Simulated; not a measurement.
WC (Qusongite) under changes of volume

One of the cells (10.376 Å³/atom); the others are scaled copies at fixed shape and fractional positions:

```
W C
1.0
     2.90650    0.00000    0.00000
    -1.45325    2.51710    0.00000
     0.00000    0.00000    2.83660
W C
1 1
Direct
  0.00000 0.00000 0.00000
  0.66667 0.33333 0.50000
```

```yaml
Program: an electronic-structure code
Functional: r2SCAN
Potentials_or_basis: all-electron LAPW, scalar-relativistic
Cutoff: 335 eV (chosen from the basis error)
Basis_error_allowed: 0.001 eV/atom
k_mesh: 10 × 10 × 9
Occupations: fermi-dirac, width 0.05 eV
Spin: no spin polarisation
```

| volume (Å³/atom) | energy over the lowest point (meV/atom) | pressure (GPa) |
| --- | --- | --- |
| 9.754 | 58.90 | 30.4 |
| 9.961 | 26.58 | 19.7 |
| 10.169 | 7.37 | 10.1 |
| 10.376 | 0.00 | 1.5 |
| 10.584 | ? | ? |
| 10.791 | 16.15 | -13.4 |
| 10.999 | 37.64 | -19.7 |

Q: What does the run at 10.584 Å³/atom give?

A: Energy over the lowest point 3.28 meV/atom; pressure -6.3 GPa.

Worked out: A Birch-Murnaghan fit of order 3 (a polynomial in V^(-2/3)) to the other rows has its minimum at 10.41 Å³/atom with B0 = V·E''(V) = 404 GPa and B' = 4.4 at fixed shape and positions, which overstates the stiffness. It gives 3.32 meV/atom at 10.584 Å³/atom, against the run's 3.28, and -dE/dV = -6.4 GPa, against -6.3.

Energies are extrapolated to zero smearing.

Run times: 7 timed runs behind this (r2SCAN single point; inputs of 2 atoms) took 53 to 65 s of wall time each (median 55 s), on one thread of Intel Xeon at 2.5 GHz (Skylake/Cascade Lake). Launch command: `dft run input.yaml --threads 1 --pin off --max-ram 3072MiB --backend cpu --events-out ev --progress --plain --runs-dir out`. The hosts were shared, so the times are rough. The program was a development build.
